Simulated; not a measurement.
## LiGa: all-electron results

```
Li Ga
1.0
     0.00000    3.08450    3.08450
     3.08450    0.00000    3.08450
     3.08450    3.08450    0.00000
Li Ga
2 2
Direct
  0.00000 0.00000 0.00000
  0.25000 0.25000 0.25000
  0.50000 0.50000 0.50000
  0.75000 0.75000 0.75000
```

Atoms are numbered in the order listed.

The cell is COD entry 1540165, as deposited and not checked against the literature; nothing was relaxed.

Methods: DFT, PBE, all-electron LAPW, scalar-relativistic; DFT, PBE, PAW with the program's default frozen-core files, scalar-relativistic.

For LAPW: a Γ-centred 12×12×12 k mesh, Fermi–Dirac smearing of 0.05 eV, basis error target 0.5 meV/atom, no spin polarisation. PAW takes a cutoff of 420 eV at this cell. The runs share mesh, smearing and spin set-up. Values come from LAPW unless marked.

| Item | Value |
| --- | --- |
| Bader charges (from the PAW run) | Li1 +0.83, Ga3 -0.83 e |
| Band gap | none: bands cross the Fermi level, a metal |
| Volume per atom | 14.67 Å³ |

(1) Give the computed value. Löwdin charges (with 0.11 e of the cell spilling out of the atomic basis, so their sizes and signs hang on that basis).

(2) Give the computed value. Pressure at this cell.

(3) Density of states at the Fermi level (0.2 eV bin): what does the calculation give?

## Answers

(1) Li1 0.75, Ga3 -0.70 e.

(2) 1.92 GPa.

(3) 0.32 states/eV per cell.

Cost: of two timed runs behind this (inputs of 4 atoms), the shorter needed 41 s of wall time and the longer 55 s, on one thread of Arm Neoverse V1. Launch command: `dft run input.yaml --threads 1 --pin off --max-ram 4096MiB --backend cpu --events-out ev --progress --plain --runs-dir out`. The hosts were shared, and the program was a development build.
